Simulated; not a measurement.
## Ni: no result

Ni is taken as a measured crystal structure (space group Fm-3m), 1 atom in the cell. Source: COD entry 2100652; the sample's temperature and pressure aren't taken into account, and it need not be the stable phase.

Theory: DFT, PBE, PAW, plane waves, scalar-relativistic in a development build ahead of 0.2.0.

```yaml
crystal:
  lattice:
    - [0.0, 1.76993333, 1.76993333]
    - [1.76993333, 0.0, 1.76993333]
    - [1.76993333, 1.76993333, 0.0]
  atoms:
    - { symbol: Ni, position: [0.0, 0.0, 0.0], spin: 2.0 }
magnetization:
  spin_polarized: true
hamiltonian:
  xc: pbe
  pseudopotentials: { kind: paw }
basis:
  ecutwfc: 420
kpoints:
  mp_grid: { grid: [15, 15, 15] }
scf:
  occupations: { method: fermi_dirac, width: 0.1 }
  lower_state_search: "off"
  algorithm: density_mixing
  max_iter: 100
  mixing: { algorithm: anderson, ndim: 1, beta: 0.7, preconditioner: none }
output:
  forces: true
  stress: true
```

The starting density is a sum of atomic densities.

A small moment in a metal is sensitive to the mesh and the smearing. With one magnetic atom in the cell its copies can only be parallel; orders in a larger cell may lie lower. Only one magnetic start was run, with no search, so the state need not be the lowest.

Launched as:
```sh
dft run input.yaml --threads 2 --pin off --max-ram 5120MiB --backend cpu --events-out ev --progress --plain --runs-dir out
```

It took 29 s on 2 threads of Arm Neoverse V1, with other jobs on the host, peak memory 0.24 GiB.

```
SCF iter   1: F=—  HF=-5839.472497 eV  |F-HF|=—  |Δ(HF+E_count)|=         —  Δρ=1.28e-1 (↑1.13e-1 ↓1.28e-1)  dr2=1.46e-2  dr2_m=1.47e0  M=0.935 μB ∫|m|=1.043 μB  β_m=1.31  ethr=8.40e-5  ⟨swp⟩=1.0  Hψ=22936  notcnv=0
Mixer restart at iter 1: flushing history
spin-set hold released at iteration 1 (the charge has settled, or the pull on large starting moments outlasts its swing): the magnetisation degrees of freedom join the quasi-Newton model from the next iteration; the mixer history was flushed
SCF iter   2: F=—  HF=-5839.490186 eV  |F-HF|=—  |Δ(HF+E_count)|=   1.77e-2  Δρ=1.47e-2 (↑1.47e-2 ↓1.40e-2)  dr2=7.43e-4  dr2_m=1.95e-2  M=0.745 μB ∫|m|=0.927 μB  β_m=2.80  ethr=8.12e-5  ⟨swp⟩=2.0  Hψ=6722  notcnv=0
SCF iter   3: F=—  HF=-5839.728449 eV  |F-HF|=—  |Δ(HF+E_count)|=   2.38e-1  Δρ=4.48e-2 (↑3.12e-2 ↓4.48e-2)  dr2=1.30e-2  dr2_m=1.46e-1  M=0.709 μB ∫|m|=0.830 μB  β_m=2.39  ethr=4.13e-6  ⟨swp⟩=3.2  Hψ=7183  notcnv=0
SCF iter   4: F=—  HF=-5839.596077 eV  |F-HF|=—  |Δ(HF+E_count)|=   1.32e-1  Δρ=5.82e-2 (↑3.41e-2 ↓5.82e-2)  dr2=4.05e-2  dr2_m=2.14e-1  M=0.666 μB ∫|m|=0.790 μB  β_m=0.70  ethr=4.13e-6  ⟨swp⟩=3.2  Hψ=8755  notcnv=0  defer=2
SCF iter   5: F=—  HF=-5839.785409 eV  |F-HF|=—  |Δ(HF+E_count)|=   1.89e-1  Δρ=3.84e-2 (↑3.84e-2 ↓2.82e-2)  dr2=2.64e-1  dr2_m=3.75e-3  M=0.624 μB ∫|m|=0.736 μB  β_m=2.80  ethr=4.13e-6  ⟨swp⟩=3.4  Hψ=10082  notcnv=0  defer=52
SCF iter   6: F=—  HF=-5840.063007 eV  |F-HF|=—  |Δ(HF+E_count)|=   2.78e-1  Δρ=8.00e-2 (↑8.00e-2 ↓7.78e-2)  dr2=1.50e0  dr2_m=8.72e-4  M=0.709 μB ∫|m|=0.794 μB  β_m=2.80  ethr=4.13e-6  ⟨swp⟩=4.1  Hψ=11648  notcnv=0  defer=59
SCF iter   7: F=—  HF=-5841.561812 eV  |F-HF|=—  |Δ(HF+E_count)|=    1.50e0  Δρ=2.24e-1 (↑1.56e-1 ↓2.24e-1)  dr2=8.61e0  dr2_m=1.28e-1  M=0.447 μB ∫|m|=0.549 μB  β_m=2.26  ethr=4.13e-6  ⟨swp⟩=4.4  Hψ=13876  notcnv=0  defer=54
SCF iter   8: F=—  HF=-5849.644814 eV  |F-HF|=—  |Δ(HF+E_count)|=    8.08e0  Δρ=4.74e-1 (↑3.77e-1 ↓4.74e-1)  dr2=4.35e1  dr2_m=2.77e-1  M=0.575 μB ∫|m|=0.617 μB  β_m=0.70  ethr=4.13e-6  ⟨swp⟩=5.1  Hψ=16081  notcnv=0  defer=103
[... 82 iterations left out ...]
SCF iter  91: F=—  HF=-6146.236799 eV  |F-HF|=—  |Δ(HF+E_count)|=    1.10e2  Δρ=1.51e0 (↑1.51e0 ↓1.51e0)  dr2=5.18e2  dr2_m=5.25e-11  M=0.000 μB ∫|m|=0.000 μB  β_m=0.70  ethr=4.13e-6  ⟨swp⟩=5.2  Hψ=16667  notcnv=0  defer=80
SCF iter  92: F=—  HF=-6036.703570 eV  |F-HF|=—  |Δ(HF+E_count)|=    1.10e2  Δρ=1.51e0 (↑1.51e0 ↓1.51e0)  dr2=5.18e2  dr2_m=1.73e-10  M=-0.000 μB ∫|m|=0.000 μB  β_m=0.70  ethr=4.13e-6  ⟨swp⟩=7.9  Hψ=19871  notcnv=0  defer=240
SCF iter  93: F=—  HF=-6146.237146 eV  |F-HF|=—  |Δ(HF+E_count)|=    1.10e2  Δρ=1.51e0 (↑1.51e0 ↓1.51e0)  dr2=5.18e2  dr2_m=1.08e-10  M=0.000 μB ∫|m|=0.000 μB  β_m=0.70  ethr=4.13e-6  ⟨swp⟩=5.2  Hψ=16646  notcnv=0  defer=80
SCF iter  94: F=—  HF=-6036.703582 eV  |F-HF|=—  |Δ(HF+E_count)|=    1.10e2  Δρ=1.51e0 (↑1.51e0 ↓1.51e0)  dr2=5.18e2  dr2_m=5.30e-11  M=0.000 μB ∫|m|=0.000 μB  β_m=0.70  ethr=4.13e-6  ⟨swp⟩=7.9  Hψ=19770  notcnv=0  defer=240
SCF iter  95: F=—  HF=-6146.237207 eV  |F-HF|=—  |Δ(HF+E_count)|=    1.10e2  Δρ=1.51e0 (↑1.51e0 ↓1.51e0)  dr2=5.18e2  dr2_m=6.88e-11  M=0.000 μB ∫|m|=0.000 μB  β_m=0.70  ethr=4.13e-6  ⟨swp⟩=5.2  Hψ=16575  notcnv=0  defer=80
SCF iter  96: F=—  HF=-6036.703596 eV  |F-HF|=—  |Δ(HF+E_count)|=    1.10e2  Δρ=1.51e0 (↑1.51e0 ↓1.51e0)  dr2=5.18e2  dr2_m=1.86e-11  M=0.000 μB ∫|m|=0.000 μB  β_m=0.70  ethr=4.13e-6  ⟨swp⟩=7.9  Hψ=19622  notcnv=0  defer=240
SCF iter  97: F=—  HF=-6146.237097 eV  |F-HF|=—  |Δ(HF+E_count)|=    1.10e2  Δρ=1.51e0 (↑1.51e0 ↓1.51e0)  dr2=5.18e2  dr2_m=2.36e-11  M=0.000 μB ∫|m|=0.000 μB  β_m=0.70  ethr=4.13e-6  ⟨swp⟩=5.2  Hψ=16551  notcnv=0  defer=80
SCF iter  98: F=—  HF=-6036.703581 eV  |F-HF|=—  |Δ(HF+E_count)|=    1.10e2  Δρ=1.51e0 (↑1.51e0 ↓1.51e0)  dr2=5.18e2  dr2_m=2.19e-13  M=-0.000 μB ∫|m|=0.000 μB  β_m=0.70  ethr=4.13e-6  ⟨swp⟩=13.1  Hψ=54934  notcnv=0
SCF iter  99: F=—  HF=-6146.237028 eV  |F-HF|=—  |Δ(HF+E_count)|=    1.10e2  Δρ=1.51e0 (↑1.51e0 ↓1.51e0)  dr2=5.18e2  dr2_m=7.99e-13  M=0.000 μB ∫|m|=0.000 μB  β_m=0.70  ethr=4.13e-6  ⟨swp⟩=7.1  Hψ=51882  notcnv=0
SCF iter 100: F=—  HF=-6036.703659 eV  |F-HF|=—  |Δ(HF+E_count)|=    1.10e2  Δρ=1.51e0 (↑1.51e0 ↓1.51e0)  dr2=5.18e2  dr2_m=1.61e-14  M=0.000 μB ∫|m|=0.000 μB  β_m=0.70  ethr=4.13e-6  ⟨swp⟩=12.6  Hψ=66122  notcnv=0
did not converge after 100 iterations: dr2 = 5.18e2 (threshold 1.00e-7), under the density mixer `anderson` [...]
```

Task: Diagnose the failure and say what to change.

Result: The run falls into a cycle of 2 steps and the residual stays around 5e+02 eV: the energy estimate swings by 110 eV, as each step overshoots and the next one undoes it. The setting at fault is “linear mixing, β 0.7, no preconditioner”: with the default settings (MSR1 mixing, preconditioner none) the same cell converges in 9 iterations, spin-polarised, site moments Ni1 0.68 μB, total 0.64 μB per cell, no gap on the k-mesh. The step is too long for the response of this metal; Kerker's filter doesn't cure it, so long-wavelength sloshing isn't the whole cause. Changes that cure it: β lowered to 0.175 (67 iterations); mixing history raised to 8 (13 iterations). Converges, but to another state than the default run: a switch to direct minimisation allowed after 20 iterations, with a limit of 100 (27 iterations, a free energy 36.9 meV/atom higher, pressure -4.1 GPa against -3.1, moments Ni1 0.00 μB against Ni1 0.68). No help: Kerker preconditioner added (cycles, last residual 1e+02 eV).
